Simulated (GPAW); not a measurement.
# ZrPt (Pm-3m) in GPAW: equation of state

Aim: energy against volume of ZrPt in PBE, for its equilibrium volume and stiffness.

Program: GPAW 26.7.0. These are calculated values, not measurements. Logs are shortened: lines on timing, memory, paths and dates and some standing lists are left out, and cuts for length are marked. The log counts tension as positive stress, the text compression.

**1. The structure**

Symmetry: Pm-3m, No. 221, cubic system. The conventional cell has a = 3.360 Å, b = 3.360 Å, c = 3.360 Å, α = 90.00°, β = 90.00°, γ = 90.00°. Pt (site symmetry m-3m) has 8 Zr at 2.91 Å as nearest neighbours. Zr (site symmetry m-3m) has 8 Pt at 2.91 Å as nearest neighbours.

The cell comes from a database or a generator and needn't be the stable form of this composition.

**2. Equation of state, PBE**

Contents of run.py:

```python
from ase import Atoms
from ase.eos import EquationOfState
from ase.io import Trajectory
from ase.units import GPa
from gpaw import GPAW, PW

atoms = Atoms(['Pt', 'Zr'],
              cell=[[3.360111, 0.0, 0.0],
                    [0.0, 3.360111, 0.0],
                    [0.0, 0.0, 3.360111]],
              scaled_positions=[[0.0, 0.0, 0.0],
                                [0.5, 0.5, 0.5]],
              pbc=True)

traj = Trajectory('eos.traj', 'w')
volumes, energies = [], []
for x in [0.94, 0.96, 0.98, 1.0, 1.02, 1.04, 1.06]:
    a = atoms.copy()
    a.set_cell(atoms.cell * x**(1 / 3), scale_atoms=True)
    calc = GPAW(mode=PW(600),
                xc='PBE',
                kpts={'size': (8, 8, 8), 'gamma': True},
                occupations={'name': 'fermi-dirac', 'width': 0.05},
                nbands=27,
                convergence={'density': 1e-05, 'energy': 1e-05},
                maxiter=150,
                txt=f'eos-{x:.2f}.txt')
    a.calc = calc
    energies.append(a.get_potential_energy(force_consistent=True))
    volumes.append(a.get_volume())
    p = -a.get_stress()[:3].mean() / GPa
    calc.write(f'eos-{x:.2f}.gpw')
    traj.write(a)
    print(f'{x:.2f} {volumes[-1]:10.4f} A^3 {energies[-1]:14.6f} eV {p:9.3f} GPa', flush=True)

v0, e0, B = EquationOfState(volumes, energies, eos='birchmurnaghan').fit()
print(f'V0 = {v0:.4f} A^3, E0 = {e0:.6f} eV, B0 = {B / GPa:.2f} GPa')
```

Potentials or basis: GPAW PAW data sets (gpaw-data 1.2.1), pw.

Run with:

```bash
> OMP_NUM_THREADS=1 python run.py
```

Log:

```text
__  _  _
 | _ |_)|_||  |
 |__||  | ||/\| - 26.7.0

Input parameters:
  mode=PW(ecut=600.0),
  convergence={'density': 1e-05, 'energy': 1e-05},
  kpts=MonkhorstPack(size=(8, 8, 8), gamma=True),
  maxiter=150,
  nbands=27,
  occupations=Occupations(name='fermi-dirac', width=0.05),
  xc=XC(name='PBE')

Diagonalizing LCAO Hamiltonian
Converting LCAO to pw mode
   .-------.
  /|       |
 * |       |
 | |  Zr   |
 | .-------.
 |/       /
 Pt------*

Atoms  # Å, Bohr magnetons
|   | symbol |        x |        y |        z |    initial magnetic moments |
|---|--------|----------|----------|----------|-----------------------------|
| 0 |     Pt | 0.000000 | 0.000000 | 0.000000 | ( 0.0000,  0.0000,  0.0000) |
| 1 |     Zr | 1.645759 | 1.645759 | 1.645759 | ( 0.0000,  0.0000,  0.0000) |

Unit cell  # Å
| periodic |        x |        y |        z |  lengths |    angles |
|----------|----------|----------|----------|----------|-----------|
|      yes | 3.291518 | 0.000000 | 0.000000 | 3.291518 | 90.000000 |
|      yes | 0.000000 | 3.291518 | 0.000000 | 3.291518 | 90.000000 |
|      yes | 0.000000 | 0.000000 | 3.291518 | 3.291518 | 90.000000 |

Number of symmetries: 48
Symmetry operations  # r_c * U_cc + t_c -> r_c
|    | kind |            matrix            |
|----|------|------------------------------|
|  0 |  E   |  1, 0, 0,  0, 1, 0,  0, 0, 1 |
|  1 |  σ   |  1, 0, 0,  0, 1, 0,  0, 0,-1 |
|  2 |  σ   |  1, 0, 0,  0, 0, 1,  0, 1, 0 |
|  3 |  C4  |  1, 0, 0,  0, 0, 1,  0,-1, 0 |
|  4 |  C4  |  1, 0, 0,  0, 0,-1,  0, 1, 0 |
|  5 |  σ   |  1, 0, 0,  0, 0,-1,  0,-1, 0 |
|  6 |  σ   |  1, 0, 0,  0,-1, 0,  0, 0, 1 |
|  7 |  C2  |  1, 0, 0,  0,-1, 0,  0, 0,-1 |
|  8 |  σ   |  0, 1, 0,  1, 0, 0,  0, 0, 1 |
|  9 |  C2  |  0, 1, 0,  1, 0, 0,  0, 0,-1 |
| 10 |  C3  |  0, 1, 0,  0, 0, 1,  1, 0, 0 |
| 11 |  S6  |  0, 1, 0,  0, 0, 1, -1, 0, 0 |
| 12 |  S6  |  0, 1, 0,  0, 0,-1,  1, 0, 0 |
| 13 |  C3  |  0, 1, 0,  0, 0,-1, -1, 0, 0 |
| 14 |  C4  |  0, 1, 0, -1, 0, 0,  0, 0, 1 |
| 15 |  S4  |  0, 1, 0, -1, 0, 0,  0, 0,-1 |
| 16 |  C3  |  0, 0, 1,  1, 0, 0,  0, 1, 0 |
| 17 |  S6  |  0, 0, 1,  1, 0, 0,  0,-1, 0 |
| 18 |  σ   |  0, 0, 1,  0, 1, 0,  1, 0, 0 |
| 19 |  C4  |  0, 0, 1,  0, 1, 0, -1, 0, 0 |
| 20 |  C2  |  0, 0, 1,  0,-1, 0,  1, 0, 0 |
| 21 |  S4  |  0, 0, 1,  0,-1, 0, -1, 0, 0 |
| 22 |  S6  |  0, 0, 1, -1, 0, 0,  0, 1, 0 |
| 23 |  C3  |  0, 0, 1, -1, 0, 0,  0,-1, 0 |
| 24 |  S6  |  0, 0,-1,  1, 0, 0,  0, 1, 0 |
| 25 |  C3  |  0, 0,-1,  1, 0, 0,  0,-1, 0 |
| 26 |  C4  |  0, 0,-1,  0, 1, 0,  1, 0, 0 |
| 27 |  σ   |  0, 0,-1,  0, 1, 0, -1, 0, 0 |
| 28 |  S4  |  0, 0,-1,  0,-1, 0,  1, 0, 0 |
| 29 |  C2  |  0, 0,-1,  0,-1, 0, -1, 0, 0 |
| 30 |  C3  |  0, 0,-1, -1, 0, 0,  0, 1, 0 |
| 31 |  S6  |  0, 0,-1, -1, 0, 0,  0,-1, 0 |
| 32 |  C4  |  0,-1, 0,  1, 0, 0,  0, 0, 1 |
| 33 |  S4  |  0,-1, 0,  1, 0, 0,  0, 0,-1 |
| 34 |  S6  |  0,-1, 0,  0, 0, 1,  1, 0, 0 |
| 35 |  C3  |  0,-1, 0,  0, 0, 1, -1, 0, 0 |
| 36 |  C3  |  0,-1, 0,  0, 0,-1,  1, 0, 0 |
| 37 |  S6  |  0,-1, 0,  0, 0,-1, -1, 0, 0 |
| 38 |  σ   |  0,-1, 0, -1, 0, 0,  0, 0, 1 |
| 39 |  C2  |  0,-1, 0, -1, 0, 0,  0, 0,-1 |
| 40 |  σ   | -1, 0, 0,  0, 1, 0,  0, 0, 1 |
| 41 |  C2  | -1, 0, 0,  0, 1, 0,  0, 0,-1 |
| 42 |  C2  | -1, 0, 0,  0, 0, 1,  0, 1, 0 |
| 43 |  S4  | -1, 0, 0,  0, 0, 1,  0,-1, 0 |
| 44 |  S4  | -1, 0, 0,  0, 0,-1,  0, 1, 0 |
| 45 |  C2  | -1, 0, 0,  0, 0,-1,  0,-1, 0 |
| 46 |  C2  | -1, 0, 0,  0,-1, 0,  0, 0, 1 |
| 47 |  i   | -1, 0, 0,  0,-1, 0,  0, 0,-1 |

BZ-sampling:
  Number of BZ points: 512
  Number of IBZ points: 35

  Monkhorst-Pack size: [8, 8, 8]
  Monkhorst-Pack shift: [0.0625, 0.0625, 0.0625]

K-points  # in reciprocal-cell coordinates
|     |                                coordinates |     weight |
|-----|--------------------------------------------|------------|
|   0 | (  0.00000000,   0.00000000,   0.00000000) | 0.00195312 |
|   1 | (  0.12500000,   0.00000000,   0.00000000) | 0.01171875 |
|   2 | (  0.12500000,   0.12500000,   0.00000000) | 0.02343750 |
|   3 | (  0.12500000,   0.12500000,   0.12500000) | 0.01562500 |
|   4 | (  0.25000000,   0.00000000,   0.00000000) | 0.01171875 |
|   5 | (  0.25000000,   0.12500000,   0.00000000) | 0.04687500 |
|   6 | (  0.25000000,   0.12500000,   0.12500000) | 0.04687500 |
|   7 | (  0.25000000,   0.25000000,   0.00000000) | 0.02343750 |
|   8 | (  0.25000000,   0.25000000,   0.12500000) | 0.04687500 |
|   9 | (  0.25000000,   0.25000000,   0.25000000) | 0.01562500 |
| ... |                                            |            |
|  34 | (  0.50000000,   0.50000000,   0.50000000) | 0.00195312 |

Plane wave coefficients: 1213
Cutoff: 600.0 eV

Spin-components: 1 (collinear spins)
Bands:           27
Projectors:      12
Spin-degeneracy: 2
Datatype:        complex128

Parallelization:
  kpt:    1
  domain: 1
  band:   1

Density:
  Valence electrons: 28.0
  Components: 1
  Grid points: [20 20 20]
  Charge: 0.0  # |e|

Potential:
  Grid points: [20 20 20]

species:
  Pt:
    name:    Platinum
    Z:       78.0
    valence: 16
    core:    62
    charge:  0.0  # [|e|]
    compensation charges:
      type: gauss
      rc: 0.41  # [Å]
      lmax: 2
    cutoffs:
      filter: 2.26  # [Å]
      core: 2.26  # [Å]
    projectors
    | kind |    occ | energy [eV] | rcut [Å] |
    |------|--------|-------------|----------|
    |   6s |  1.000 |      -5.628 |    1.307 |
    |   5p |  6.000 |     -56.051 |    1.371 |
    |   6p |  0.000 |      -0.845 |    1.371 |
    |   5d |  9.000 |      -6.153 |    1.307 |
    |    s |        |      21.583 |    1.307 |
    |    d |        |      21.058 |    1.307 |

    Using partial waves for Pt as LCAO basis

  Zr:
    name:    Zirconium
    Z:       40.0
    valence: 12
    core:    28
    charge:  0.0  # [|e|]
    compensation charges:
      type: gauss
      rc: 0.40  # [Å]
      lmax: 2
    cutoffs:
      filter: 2.39  # [Å]
      core: 1.59  # [Å]
    projectors
    | kind |    occ | energy [eV] | rcut [Å] |
    |------|--------|-------------|----------|
    |   4s |  2.000 |     -54.478 |    1.323 |
    |   5s |  2.000 |      -4.438 |    1.323 |
    |   4p |  6.000 |     -32.467 |    1.334 |
    |   5p |  0.000 |      -1.470 |    1.334 |
    |   4d |  2.000 |      -3.600 |    1.244 |
    |    d |        |      23.611 |    1.244 |

    Using partial waves for Zr as LCAO basis

Reference energy: -598268.934003  # eV

eigensolver:
  PPCG
  Converge bands: occupied
  niter=2

density mixing:
  MSR1-Mixer
  Pratt-step length: 0.05
  Maximum mixing coefficient: 0.75
  Old densities: 10
  SVD Regularization: 0.005
  Good broyden scale: 1.0
  Trust region scale: 1.0
  Backstep threshold: 4.0
  History deletion threshold: 6.0
  Fourier metric: weight=20.0, sigma=0.015

occupation numbers:
  Fermi-Dirac:
    width: 0.0500  # eV

poisson solver:
  ecut: 4800.0  # eV

xc functional:
  name: PBE with 2 nearest neighbor stencil

convergence criteria:
[... 6 lines left out ...]
|iter     | |      energy | eigst |  dens |
|---------|-|-------------|-------|-------|
|iter:   1| |  -16.737842 | +0.22 |       |
|iter:   2| |  -16.358807 | -2.19 | -1.13 |
|iter:   3| |  -15.719950 | -2.03 | -1.21 |
|iter:   4| |  -15.609590 | -2.40 | -1.57 |
|iter:   5| |  -15.607768 | -3.55 | -2.16 |
|iter:   6| |  -15.608755 | -3.60 | -2.53 |
|iter:   7| |  -15.608842 | -5.37 | -3.39 |
|iter:   8| |  -15.608861c| -5.46 | -3.62 |
|iter:   9| |  -15.608860c| -7.49c| -4.32 |
|iter:  10| |  -15.608860c| -8.02c| -4.74 |
|iter:  11| |  -15.608859c| -9.10c| -6.29c|

Converged in 11 steps
Energy contributions relative to reference atoms: (reference = -598268.934003)

Energy contributions:
  Kinetic:           3.782238
  Coulomb:          -6.592657
  Zero:             -0.148928
  External:          0.000000
  Xc:              -12.641260
  Entropy:          -0.016506
  Spinorbit:         0.000000
  ----------------------------
  Free energy:     -15.617113
  Extrapolated:    -15.608859

dipole moment: (-11.370225, -11.370225, -11.370225)  # |e|*Ang

Fermi level: 11.815
Eigenvalues  # (at kpt = [0.000, 0.000, 0.000])
| band index |      eig [eV] | occ [0-2] |
|------------|---------------|-----------|
|          0 |       -41.245 |     2.000 |
|        ... |               |           |
|          5 |       -15.311 |     2.000 |
|          6 |       -15.311 |     2.000 |
|          7 |         3.544 |     2.000 |
|          8 |         6.051 |     2.000 |
|          9 |         6.051 |     2.000 |
|         10 |         8.592 |     2.000 |
[... 8 lines left out ...]
|         19 |        19.096 |     0.000 |
|         20 |        19.096 |     0.000 |
|        ... |               |           |
|         26 |        30.230 |     0.000 |

No gap
No difference between direct/indirect transitions

Stress tensor  # eV/Ang^3
|         x |         y |         z |
|-----------|-----------|-----------|
| -0.065673 |  0.000000 |  0.000000 |
|  0.000000 | -0.065673 |  0.000000 |
|  0.000000 |  0.000000 | -0.065673 |

# Writing to eos-0.94.gpw (mode='')
```

Run time: 2.5 min. Hardware: 1 thread of Arm Neoverse V1, shared host; peak memory 0.26 GiB.

Results:

```yaml
Equilibrium_volume: 18.87 Å³/atom
Bulk_modulus: 166 GPa
Pressure_derivative_of_the_bulk_modulus: 4.5
```

Energy against volume, from the lowest point:
```tsv
volume (Å³/atom)	energy (meV/atom)
17.830	32.28
18.210	12.29
18.589	1.86
18.968	0.00
19.348	5.81
19.727	18.47
20.107	37.31
```

The run has no spin-orbit coupling, so splittings on Pt are missing.
